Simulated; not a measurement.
# CoO (I4/mmm): notebook

One crystal, CoO, is run at these levels: PBE+D3(BJ)+U, PBEsol+D4+U; tasks: band structure, atomic charges, single point.

Everything below comes from runs of the program. Logs are shortened: lines on timing, memory, paths and dates and some standing lists are left out, and cuts for length are marked.

## (1) The crystal as given

It takes space group I4/mmm (No. 139, tetragonal). Conventional cell: a = 3.016 Å, b = 3.016 Å, c = 4.214 Å, α = 90.00°, β = 90.00°, γ = 90.00°. Around Co (site symmetry 4/mmm) lie 6 O at 2.11 to 2.13 Å. O (site symmetry 4/mmm) is surrounded by 6 Co at 2.11 to 2.13 Å.

## (2) Band structure, PBE+D3(BJ)+U, collinear spin, ferromagnetic start

File input.yaml:

```yaml
crystal:
  lattice:
    - [-1.508, 1.508, 2.1072475377]
    - [1.508, -1.508, 2.1072475377]
    - [1.508, 1.508, -2.1072475377]
  atoms:
    - { symbol: Co, position: [0.0, 0.0, 0.0], spin: 2.0 }
    - { symbol: O, position: [0.5, 0.5, 0.0] }
hamiltonian:
  xc: pbe
  pseudopotentials: { kind: paw, partial_waves: polarizable }
  dispersion: d3bj
  hubbard:
    sites: [{ species: Co, l: d, u_eff: 4.5 }]
    projectors: all-electron-atomic
magnetization:
  spin_polarized: true
kpoints:
  mp_grid: { grid: [12, 12, 12] }
  band_path:
    path:
      - [[0.0, 0.0, 0.0], [0.0, 0.0, 0.5], [-0.2560599034, 0.2560599034, 0.5], [-0.3780299517, 0.3780299517, 0.3780299517], [0.0, 0.0, 0.0], [0.5, 0.5, -0.5], [0.3780299517, 0.6219700483, -0.3780299517], [0.0, 0.5, 0.0], [0.25, 0.25, 0.25], [0.5, 0.5, -0.2560599034], [0.5, 0.5, -0.5]]
      - [[0.0, 0.0, 0.5], [0.25, 0.25, 0.25]]
    npoints: 14
scf:
  occupations: { method: methfessel_paxton, width: 0.01 }
  n_extra_bands: 6
output:
  forces: true
  stress: true
  eigenvalues: true
  fatbands: false
```

Potentials or basis: built-in PAW polarizable.

On the command line:

```console
> dft run input.yaml --threads 1 --pin off --max-ram 2560MiB --backend cpu --events-out ev --progress --plain --runs-dir out
```

The program printed:

```text
Warning: RAYON_NUM_THREADS=1 ignored (pool sized by the plan → 1); use --threads N
Co: projections on atomic orbitals take those of the free atom [Ne] 3s2 3p6 3d7 4s2, of charge +0.00 (hamiltonian.pseudopotentials.projection_atoms); the dataset's partial waves leave at most 1.4e-6 of an orbital's norm unspanned inside its sphere
O: projections on atomic orbitals take those of the free atom [He] 2s2 2p4, of charge +0.00 (hamiltonian.pseudopotentials.projection_atoms); the dataset's partial waves leave at most 1.9e-8 of an orbital's norm unspanned inside its sphere
scf.n_extra_bands = 6 over 12 filled bands (N_el = 23.0): the run solves 18 bands
Engine: dft, aarch64-unknown-linux-gnu
Pseudopotentials: kind: paw
Pseudopotential: Co, paw, valence charge 17, recommended cutoff 420 eV (normal), Co.paw
Pseudopotential: O, paw, valence charge 6, recommended cutoff 420 eV (normal), O.paw
Functional definition: PBE
  parameter kappa = 0.804
  parameter beta = 0.06672455060314922
  exchange = pbe_x(kappa = kappa, mu = beta*pi^2/3)
  correlation = pbe_c(beta = beta)
Crystal: 2 atoms, lattice volume = 19.168 Å³
Basis set: ecut = 420 eV, 339 PW (Γ), exchange–correlation on 48×48×48 points (8 copies of the dense FFT grid, shifted against one another)
Bands: 18, of which v1, the nominal top of the filled ones, is band 12 counted from 1 (11 counted from 0)
Symmetry: 16 space group operations
Space group: I4/mmm (ITA 139), of the structure as read, at distance tolerance 2.7e-5 Å
Magnetic group: BNS 139.531 (UNI 1191), of the structure as read, at distance tolerance 2.7e-5 Å
k-points: 163 of 1728
Non-local potential: Co, projectors of the file, l = 0: 3, l = 1: 2, l = 2: 3, l = 3: 1
Non-local potential: O, projectors of the file, l = 0: 2, l = 1: 2, l = 2: 1
PAW form: soft (Blöchl's): semilocal exchange-correlation on the pseudo side does not see the compensation charge
PAW one-centre angular grid: Co, 590 points (default); XC on 64 Gauss nodes
PAW one-centre angular grid: O, 110 points (default); XC on 64 Gauss nodes
Initial density: superposition of atomic densities (chi_scale 0.1, normalization cell, long waves kept (reshape's long-wave potential 0.00 eV rms))
Starting moments: Σ|m| = 2 μB on 1 of 2 sites
Initial wavefunctions: pseudopotential atomic-orbital guess
Functional: x = pbe(κ = 0.804, μ = 0.2195149727645171), c = pbe(β = 0.06672455060314922)
Partial waves of O: polarizable
Partial waves of Co: polarizable
SCF iter   1: F=—  HF=-5692.768482 eV  |F-HF|=—  |Δ(HF+E_count)|=         —  Δρ=3.63e-1 (↑1.71e-1 ↓3.63e-1)  dr2=4.26e1  dr2_m=2.23e0  M=0.831 μB ∫|m|=0.832 μB  β_m=0.30  ethr=3.10e-3  ⟨swp⟩=5.0  Hψ=25961  notcnv=0
preconditioner: auto → none  [metal: Δε(μ)=0.001 eV  Ē_g=16.495 eV  σ=0.010 eV  W_gap=0.08  n_scr=8 (ndim 8)  ℏωp=32.8 eV  f_vac=0.000  D(μ)=3.03/eV (n_scr^D=58)  sad-step TF]
SCF iter   2: F=—  HF=-5689.956438 eV  |F-HF|=—  |Δ(HF+E_count)|=    2.81e0  Δρ=2.12e-1 (↑1.06e-1 ↓2.12e-1)  dr2=3.43e0  dr2_m=3.36e0  M=2.976 μB ∫|m|=2.976 μB  β_m=1.00  ethr=3.10e-3  ⟨swp⟩=3.0  Hψ=15513  notcnv=0  defer=471
SCF iter   3: F=—  HF=-5689.612363 eV  |F-HF|=—  |Δ(HF+E_count)|=   3.44e-1  Δρ=4.99e-2 (↑4.80e-2 ↓4.99e-2)  dr2=8.62e-1  dr2_m=7.47e-3  M=2.961 μB ∫|m|=2.964 μB  β_m=0.30  ethr=3.10e-3  ⟨swp⟩=3.0  Hψ=14057  notcnv=0  defer=525
[... 2 lines left out ...]
spin-set hold released at iteration 4 (site moments contracting): the magnetisation degrees of freedom join the quasi-Newton model from the next iteration; the mixer history was flushed
[... 9 lines left out ...]
[... 63 lines left out ...]
[... 4 lines left out ...]
an SCF along what the orbitals of the run's state read of its open shells (or to have them read: on a GPU, or by another smearing), with 12 of the crystal's symmetry operations given up (476 k-points in place of 163), reached no lower state that the run goes on to. This is no proof of a minimum
Symmetry: 2 space group operations
k-points: 868 of 1728
Partial waves of O: polarizable
Partial waves of Co: polarizable
iter 1 solved again at ethr=1.00e-12 eV; its pass at ethr=4.35e-6 eV (dr2=9.51e-11 eV) is discarded
SCF iter   1: F=—  HF=-5691.509649 eV  |F-HF|=—  |Δ(HF+E_count)|=         —  Δρ=9.42e-7 (↑9.42e-7 ↓4.74e-7)  dr2=9.50e-11  dr2_m=4.51e-11  M=3.000 μB ∫|m|=3.007 μB  ethr=1.00e-12  ⟨swp⟩=1.0  Hψ=181389  notcnv=0
SCF iter   2: F=-5691.509649 eV  HF=-5691.509649 eV  |F-HF|=2.04e-10  |Δ(HF+E_count)|=  1.40e-10  Δρ=9.16e-7 (↑5.94e-7 ↓9.16e-7)  dr2=2.71e-10  dr2_m=1.38e-11  M=3.000 μB ∫|m|=3.007 μB  ethr=1.00e-12  ⟨swp⟩=1.0  Hψ=144710  notcnv=0
WARN: dispersion: an atom stands within reach of a switch of its C6 between two reference coordination numbers of its element: through that C6 alone, e_disp changes by 0.025 eV or more while the distances to its neighbours run over a stretch of 0.05 Å that contains this geometry (sites counted from 0 in the run's list of atoms or, in a supercell that it derives, in that cell's: here a list of 2) — site 0 (Co): coordination number 5.310 (about 4.40 to 6.22 with every neighbour 0.05 Å farther or nearer), switch near 5.352 between the references 2.926 (weight 0.84) and 7.779 (weight 0.16), e_disp changing by some 0.07 eV. This is how the published method behaves, and the energy and the forces stay consistent. Where you compare this geometry's total energy with another's, compare their components.e_disp too, and, where the geometries are yours to choose, keep both on one side of the switch, which a site's coordination number tells: a relaxation that ends in reach of it can search the other side under relax.adjacent_minimum: search, except where no move that the cell, the constraints and the symmetry allow carries the atom there
SCF 6 converged in 2 iterations: F = -5691.509649 eV  dr2 = 2.71e-10
this state was not tested for a lower state beside it, because cold or Methfessel-Paxton smearing, or corrected tetrahedra, fill the levels in a way that the test cannot read (fill_not_monotonic; see scf.lower_state_search)
NSCF: frozen V_eff on 156 k-points
SCF converged after 2 iterations
Magnetization: 3.0000 μB (13.0000 up, 10.0000 down)
Absolute magnetization: 3.0048 μB (∫|ρ↑−ρ↓|, with the PAW one-centre terms)
Spin contamination: 0.0029 ħ² per cell (⟨S²⟩ above its minimum at these occupations)
Per-site moments (μB) at R_I (Å): [(2.6085656672447723, 0.86923960930125), (0.2048258629493726, 0.86923960930125)]
Free energy (F): -5691.509648 eV
Harris-Foulkes:  -5691.509648 eV  (|F-HF|=3.00e-11)
Internal energy: -5691.509648 eV  (E = F + TS)
E sigma→0 (E₀):  -5691.509648 eV
Fermi energy:    14.423632 eV
Step filling:    the computed levels leave a gap of 1.3119 eV = 131.2 smearing widths at the electron count; against every level under it full and every level over it empty, smearing changes F+E_penalty+E_count by +0.00e0 meV and its σ→0 estimate by +0.00e0 meV
--- Per-component energies (eV) ---
  E_band       = -317.951986
  E_kinetic    = 617.692570
  E_local      = -3419.677463  (includes V_loc(G=0)·N_el)
  E_nonlocal   = 514.768912
  E_hartree    = 1403.475059
  E_xc         = -229.013300
  E_vxc        = -294.291012  (∫ρ·V_xc dr)
  E_hubbard    = 0.867424  (on-site DFT+U / exact-exchange correction)
  E_vhub       = -14.940434  (the Hubbard potential's part of the band-sum identity)
  E_paw        = -1677.125626  (= ΣΔE_a)
  E_vpaw       = -528.456775  (= ΣTr[D̂ρ^β])
  E_aug_tail   = 0.002500  (compensation charges beyond the density's cutoff)
  E_ewald      = -2901.991429
  E_disp       = -0.508295  (pairwise vdW)
  E_smearing   = -0.000000  (= −TS)
  E_closure    = 0.000000  (closes the sum)
  Σ components = -5691.509648   (vs F -5691.509648, Δ=0.00e0)
--- Forces (eV/Å), atoms counted from 1 ---
  atom   1  Co    -0.00000000     0.00000000     0.00000000
  atom   2  O      0.00000000     0.00000000     0.00000000
  max |Σ_I F_I| component: 6.43e-29 eV/Å
--- Stress (GPa, compression-positive) ---
       60.995908       0.000000       0.000000
        0.000000      59.396201       1.043299
        0.000000       1.043353      62.266234
  P = ⅓ Tr σ = 60.8861 GPa (608.861 kbar)
--- Band table (eV; the first three rows and the last of 952) ---
  k-point 0 ↑: bands = ["-83.1725", "-46.9396", "-46.2012", "-46.1508", "-5.8785", "7.5291", "8.2454", "8.2723", "8.8370", "8.8673", "11.2799", "11.3364", "11.3614", "15.0795", "30.7112", "31.7992", "32.1756", "32.1903"]
  k-point 1 ↑: bands = ["-83.1724", "-46.9411", "-46.2025", "-46.1525", "-5.7819", "7.5094", "7.7990", "8.2907", "8.7746", "8.8267", "11.2885", "11.3403", "11.4057", "15.8098", "29.3217", "31.1921", "31.4450", "32.7173"]
  k-point 2 ↑: bands = ["-83.1718", "-46.9450", "-46.2061", "-46.1571", "-5.5459", "6.9473", "7.4673", "8.3602", "8.6427", "8.7834", "11.2334", "11.3419", "11.4902", "17.3940", "27.8855", "29.3334", "30.2162", "30.4694"]
  k-point 475 ↓: bands = ["-79.8600", "-43.3756", "-43.1534", "-43.1266", "-3.8990", "7.7635", "9.7593", "10.3534", "10.3774", "11.6222", "15.9414", "16.0703", "16.4652", "20.8242", "24.6433", "26.3050", "30.4132", "30.5284"]
Occupation matrices written to <dir>
```

Wall time 3.4 min (1 thread of Arm Neoverse V2, shared host); peak memory 1.3 GiB.

What came out:

* Free energy: -5691.5096 eV
* Pressure: 60.9 GPa
* Band gap on the k mesh: 1.31 eV, indirect (least direct gap 2.36 eV)
* Band gap along the path: 1.31 eV, indirect (least direct gap 2.51 eV)
* Net moment: 3.00 μB per cell
* Absolute moment: 3.00 μB per cell
* Site moments: Co +2.61; O +0.20 μB

Levels at the corners of the path, in eV from the valence-band top:
Spin up:
```
point  band 11  band 12  band 13  band 14  band 15  band 16
    Γ    -2.49    -2.43    -2.41     1.31    16.94    18.03
    X    -3.78    -3.71    -3.68     6.02    10.25    11.85
    Y    -3.45    -3.27    -2.04     8.35    10.32    10.45
    S    -3.17    -3.03    -1.87     7.58    10.02    10.34
    Γ    -2.49    -2.43    -2.41     1.31    16.94    18.03
    Z    -3.80    -3.75    -3.70     6.02    10.40    11.71
   S1    -3.17    -3.03    -1.87     7.58    10.02    10.34
    N    -2.81    -0.16     0.00     5.30     9.84    13.34
    P    -3.40    -3.16    -2.01     8.45    10.31    10.31
   Y1    -3.45    -3.27    -2.04     8.35    10.32    10.45
    Z    -3.80    -3.75    -3.70     6.02    10.40    11.71
    X    -3.78    -3.71    -3.68     6.02    10.25    11.85
    P    -3.40    -3.16    -2.01     8.45    10.31    10.31
```
Spin down:
```tsv
point	band 8	band 9	band 10	band 11	band 12	band 13
Γ	-2.11	-2.07	-2.05	1.62	1.72	1.79
X	-3.41	-3.31	-2.16	2.13	2.25	2.73
Y	-4.35	-2.14	-2.01	2.36	2.56	3.06
S	-3.66	-2.36	-1.70	2.24	2.73	3.05
Γ	-2.11	-2.07	-2.05	1.62	1.72	1.79
Z	-3.41	-3.39	-2.15	2.17	2.30	2.70
S1	-3.66	-2.36	-1.70	2.24	2.73	3.05
N	-3.65	-1.50	-1.29	2.51	3.92	4.02
P	-4.46	-2.04	-1.99	2.37	2.57	3.05
Y1	-4.35	-2.14	-2.01	2.36	2.56	3.06
Z	-3.41	-3.39	-2.15	2.17	2.30	2.70
X	-3.41	-3.31	-2.16	2.13	2.25	2.73
P	-4.46	-2.04	-1.99	2.37	2.57	3.05
```

Eigenvalues of the final occupation matrices:
```tsv
site	spin	trace	eigenvalues
site 1	1	4.99	1.00 1.00 1.00 1.00 1.00
site 1	2	2.42	0.07 0.18 0.19 0.99 0.99
```

Caveat: the magnetic or orbital state may not be the lowest; the pressure on the cell as given is tens of GPa; the pressure holds a Pulay correction of +0.8 GPa for the finite cutoff; a cell with one magnetic atom can't hold antiferromagnetic order, which such compounds often take. The state reached can hang on the start; a lower one may exist.

## (3) Atomic charges, PBEsol+D4+U, collinear spin, random start

File input.yaml:

```yaml
crystal:
  lattice:
    - [-1.508, 1.508, 2.1072475377]
    - [1.508, -1.508, 2.1072475377]
    - [1.508, 1.508, -2.1072475377]
  atoms:
    - { symbol: Co, spin: 2.26, position_ang: [0.0, 0.0, 0.0] }
    - { symbol: O, position_ang: [0.0, 0.0, 2.107247538] }
hamiltonian:
  xc: pbesol
  pseudopotentials: { kind: paw, core: small }
  dispersion: d4
  hubbard: { sites: [{ species: Co, l: d, u_eff: 3.0 }], projectors: atomic }
magnetization:
  spin_polarized: true
kpoints:
  mp_grid: { grid: [12, 12, 12] }
scf:
  occupations: { method: methfessel_paxton, width: 0.3 }
output:
  forces: true
  stress: true
  eigenvalues: true
  bader: true
  populations: true
  write_density: true
  write_potential: true
  elf: true
  volumetric_format: npy
```

Potentials or basis: built-in PAW.

On the command line:

```console
> dft run input.yaml --threads 1 --pin off --max-ram 2560MiB --backend cpu --events-out ev --progress --plain --runs-dir out
```

Run time: 4.7 min. Hardware: 1 thread of Arm Neoverse V2, shared host; peak memory 1.7 GiB.

The run converged, but some of its settings lie outside the range that counts as converged (typed here: scf.occupations.method = methfessel_paxton; scf.occupations.width = 0.3; hamiltonian.xc = pbesol), so its numbers aren't taken as properties of the crystal.

What came out:

| Quantity | Value |
| --- | --- |
| Free energy | -5651.6326 eV |
| Pressure | -0.1 GPa |
| Band gap on the k mesh | 0.65 eV, indirect (least direct gap 1.53 eV) |
| Net moment | 3.00 μB per cell |
| Absolute moment | 3.01 μB per cell |
| Site moments | Co +2.57; O +0.25 μB |
| Bader charges | Co +1.28; O -1.28 e |

Caveat: the magnetic or orbital state may not be the lowest; the pressure holds a Pulay correction of +1.0 GPa for the finite cutoff; a cell with one magnetic atom can't hold antiferromagnetic order, which such compounds often take; the PAW data sets come from PBE, with cores solved anew for the run's functional, which leaves a small shift of forces and pressure.

## (4) Single point, PBEsol+D4+U, collinear spin, random start

File run.py:

```python
import json

import ase.io
import numpy as np

import dft as az

atoms = ase.io.read("POSCAR", format="vasp")
atoms.set_initial_magnetic_moments([-0.83, 0.0])

calculation = (
    az.Crystal.from_ase(atoms)
    .calculation()
    .kpoints(12, 12, 12)
    .functional("pbesol", dispersion="d4")
    .pseudopotentials(kind="paw")
    .hubbard(double_counting="amf")
    .hubbard("Co", "d", u_eff=3.5)
    .spin("collinear")
    .occupations(method="methfessel_paxton", width=0.1)
    .forces()
    .stress()
    .band_table(publish=True)
)
outcome = calculation.run(threads=2, events_out="events.jsonl")

report = outcome.report
for line in open("events.jsonl"):
    event = json.loads(line)
    if event["event"] == "scf_iter":
        d = event["data"]
        print(f"SCF {d['iter']:3d}  HF = {d['harris_foulkes_ev']:.6f} eV  dr2 = {d['dr2_ev']:.2e} eV")
    elif event["event"] in ("relax_step", "md_step"):
        d = event["data"]
        print(f"{event['event']} {d['step']:3d}  E = {d['lagrangian_ev']:.6f} eV")
np.set_printoptions(precision=5, suppress=True, linewidth=110)
print("converged:", report["converged"], "after", report["n_iterations"], "iterations")
print(f"free energy {report['free_energy_ev']:.6f} eV, Fermi level {report['fermi_energy_ev']:.4f} eV")
for key in ("band_edges_ev", "magnetization_mub", "site_moments_mub", "site_moments_nc_mub", "forces_ev_ang",
                "stress_gpa"):
    if report.get(key) is not None:
        print(key, np.array(report[key]), sep="\n")
```

File POSCAR:

```
CoO
1.0
   -1.5080000000      1.5080000000      2.1072475377
    1.5080000000     -1.5080000000      2.1072475377
    1.5080000000      1.5080000000     -2.1072475377
Co O
1 1
Direct
    0.0000000000      0.0000000000      0.0000000000
    0.5000000000      0.5000000000      0.0000000000
```

On the command line:

```console
> python run.py
```

Run time: 2 min. Hardware: 2 threads of Arm Neoverse V1, shared host; peak memory 1.2 GiB.

Results (log left out):

- Free energy: -5654.2264 eV
- Pressure: -9.9 GPa
- Band gap on the k mesh: 0.37 eV, indirect (least direct gap 1.13 eV)
- Net moment: -1.00 μB per cell
- Absolute moment: 1.55 μB per cell
- Site moments: Co -0.85; O -0.10 μB

Stress tensor (GPa, compression positive):
```
 -5.93   0.00   0.00
  0.00  -6.56   0.00
  0.00   0.00 -17.22
```

Levels at points of the mesh, in eV from the valence-band top:
Spin up:
```csv
k point,band 7,band 8,band 9,band 10,band 11,band 12,band 13,band 14,band 15,band 16
"(0.00, 0.00, 0.00)",-3.38,-3.32,-3.00,-2.91,-2.85,0.50,0.87,1.09,16.33,18.02
"(0.00, 0.00, -0.50)",-4.37,-4.28,-4.13,-2.98,-2.15,1.19,1.65,6.07,9.85,11.77
"(0.00, -0.50, 0.00)",-4.90,-4.89,-2.81,-2.16,-1.73,2.76,3.12,4.83,9.69,13.37
"(0.00, -0.50, -0.50)",-5.85,-4.84,-2.09,-1.98,-1.39,2.47,3.13,4.95,9.61,13.20
"(-0.50, -0.50, -0.50)",-4.51,-4.23,-4.19,-2.20,-2.13,0.92,1.35,6.04,9.94,11.58
```
Spin down:
```
              k point  band 8  band 9  band 10  band 11  band 12  band 13  band 14  band 15  band 16
   (0.00, 0.00, 0.00)   -3.37   -3.21    -3.13    -3.11    -3.08     0.37     0.90    16.34    17.89
  (0.00, 0.00, -0.50)   -4.34   -4.25    -3.09    -2.75    -2.15     1.12     5.75     9.66    11.57
  (0.00, -0.50, 0.00)   -5.90   -2.43    -2.06    -1.23     0.00     2.16     4.82     9.36    12.95
 (0.00, -0.50, -0.50)   -5.06   -2.60    -2.58    -1.69    -0.04     2.47     4.73     9.42    13.09
(-0.50, -0.50, -0.50)   -4.41   -4.19    -3.39    -2.25    -2.07     0.64     5.75     9.84    11.44
```

Eigenvalues of the final occupation matrices:
```csv
site,spin,trace,eigenvalues
site 1,1,3.25,0.13 0.13 0.99 1.00 1.00
site 1,2,4.11,0.14 0.99 0.99 1.00 1.00
```

Caveat: the magnetic or orbital state may not be the lowest; the pressure holds a Pulay correction of +0.8 GPa for the finite cutoff; a cell with one magnetic atom can't hold antiferromagnetic order, which such compounds often take. A k mesh can miss the band edges.

## (5) For comparison

An earlier run on the cell as given: functional PBE; potentials or basis built-in PAW; cutoff 420 eV (not typed: the program's choice for these potentials); k mesh 12 × 12 × 12; occupations fermi-dirac, width 0.05 eV; collinear spin, ferromagnetic start; starting moments [2.0, 0.0] μB.

- Pressure: 0.0 GPa
- Band gap on the k mesh: none (metal or under the smearing width)
- Net moment: 2.92 μB per cell
- Absolute moment: 2.93 μB per cell
- Site moments: Co +2.48; O +0.32 μB

## (6) Overview

| task | level | potentials or basis | spin | U | smearing | hubbard projectors | points for each segment of the path | double counting | driver | gap on the mesh (eV) | pressure (GPa) | moment (μB) |
| --- | --- | --- | --- | --- | --- | --- | --- | --- | --- | --- | --- | --- |
| band structure | PBE+D3(BJ)+U | built-in PAW polarizable | collinear, ferromagnetic start | Co d U = 4.5 eV | methfessel-paxton 0.01 eV | all-electron-atomic | 14 | fll (the default) | - | 1.31 | 60.9 | 3.00 |
| single point | PBEsol+D4+U | built-in PAW | collinear, random start | Co d U = 3.5 eV | methfessel-paxton 0.1 eV | ortho-atomic (the default) | - | amf | chain | 0.37 | -9.9 | 1.00 |
| single point | PBE | built-in PAW | collinear, ferromagnetic start | - | fermi-dirac 0.05 eV | - | - | - | - | none | 0.0 | 2.92 |

Alike in all rows: cell as given; k mesh 12 × 12 × 12; cutoff (eV) 420.

Caveats: a cell with one magnetic atom can't hold antiferromagnetic order, which such compounds often take; the magnetic or orbital state may not be the lowest (some runs); the pressure on the cell as given is tens of GPa (some runs); semilocal functionals often make such compounds metallic where correlation or magnetic order opens a gap, which also shifts bond lengths (some runs).

Total energies depend on the potentials used, so only differences within one code and one set of settings carry meaning.
